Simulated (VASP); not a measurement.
# AlN: X-ray absorption by the Bethe-Salpeter equation

AlN, P6_3mc (no. 186), 4 atoms in the cell. PBE, X-ray absorption, Bethe-Salpeter equation; PAW potentials Al_GW, N_GW (PBE set).

Element with the hole: Al; Shell: 1s.

## Input

INCAR.step1:
```
GGA      = PE             # functional
PREC     = Normal         # precision mode
ENCUT    = 450            # plane-wave cutoff, eV
EDIFF    = 1E-8           # SCF threshold, eV
ISMEAR   = 0              # smearing method
SIGMA    = 0.01           # smearing width, eV
LASPH    = T              # aspherical terms in the spheres
LCHARG   = F              # write CHGCAR
LWAVE    = T              # write WAVECAR
ALGO     = Normal         # electronic algorithm
```

INCAR.step2, as INCAR.step1 but for:
```
- ALGO = Normal
+ ALGO = Exact
+ NELM = 1
+ NBANDS = 108
+ LOPTICS = T
+ ISTART = 1
```

INCAR.step3, as INCAR.step2 but for:
```
- ALGO = Exact
- NELM = 1
- LOPTICS = T
+ ALGO = EVGW0
+ NELMGW = 1
+ ENCUTGW = 200
+ NOMEGA = 48
+ PRECFOCK = Fast
+ NBANDSGW = 28
+ KPAR = 4
```

INCAR.step4, as INCAR.step3 but for:
```
- LWAVE = T
- ALGO = EVGW0
- NELMGW = 1
- NOMEGA = 48
- NBANDSGW = 28
- KPAR = 4
+ LWAVE = F
+ ALGO = BSE
+ NBANDSO = 0
+ NBANDSV = 20
+ ICORELEVEL = 2
+ CLNT = 1
+ CLN = 1
+ CLL = 0
+ CH_AMPLIFICATION = 1000.0
+ ANTIRES = 0
+ CSHIFT = 0.3
+ IBSE = 2
```

KPOINTS:
```
Automatic mesh
0
Gamma
  8 8 4
  0 0 0
```

POSCAR:
```
AlN
1.0
    3.1130000000      0.0000000000      0.0000000000
   -1.5565000000      2.6959370820      0.0000000000
    0.0000000000      0.0000000000      4.9810000000
Al Al N
1 1 2
Direct
    0.6666666667      0.3333333333      0.5000000000
    0.3333333333      0.6666666667      0.0000000000
    0.6666666667      0.3333333333      0.8800000000
    0.3333333333      0.6666666667      0.3800000000
```

Commands (each step's output is kept before the next begins):
```
cat potpaw_PBE.64/Al_GW/POTCAR potpaw_PBE.64/Al_GW/POTCAR potpaw_PBE.64/N_GW/POTCAR > POTCAR
cp INCAR.step1 INCAR
mpirun -np 4 vasp_std > vasp.out
cp INCAR.step2 INCAR
mpirun -np 4 vasp_std > vasp.out
cp INCAR.step3 INCAR
mpirun -np 4 vasp_std > vasp.out
cp INCAR.step4 INCAR
mpirun -np 4 vasp_std > vasp.out
```

## Result

- Onset on the program's own scale (eV): 1521.0
- Main peak above the onset (eV): 5.5

Peaks of the broadened spectrum:

| Above the onset (eV) | Height relative to the largest peak |
|---|---|
| 0.8 | 0.87 |
| 2.3 | 0.49 |
| 4.0 | 0.88 |
| 5.5 | 1.00 |
| 6.9 | 0.99 |
| 8.5 | 0.61 |
| 10.1 | 0.96 |
| 13.2 | 0.39 |

Spectrum, largest value 1:

| Energy from the onset (eV) | Intensity |
|---|---|
| -3 | 0.02 |
| -2 | 0.04 |
| -1 | 0.13 |
| 0 | 0.41 |
| 1 | 0.84 |
| 2 | 0.48 |
| 3 | 0.51 |
| 4 | 0.88 |
| 5 | 0.87 |
| 6 | 0.85 |
| 7 | 0.99 |
| 8 | 0.59 |
| 9 | 0.59 |
| 10 | 0.96 |
| 11 | 0.54 |
| 12 | 0.42 |
| 13 | 0.39 |
| 14 | 0.32 |
| 15 | 0.38 |
| 16 | 0.44 |
| 17 | 0.47 |
| 18 | 0.66 |
| 19 | 0.40 |
| 20 | 0.30 |

The onset is where the spectrum, broadened by 0.6 eV, first reaches half the height of its first peak; its absolute energy rests on the level of a frozen core, so only differences between like runs count.

VASP 6.6.1 took 936 s on 4 cores (Intel Xeon 6975P-C (Granite Rapids)), a shared host.
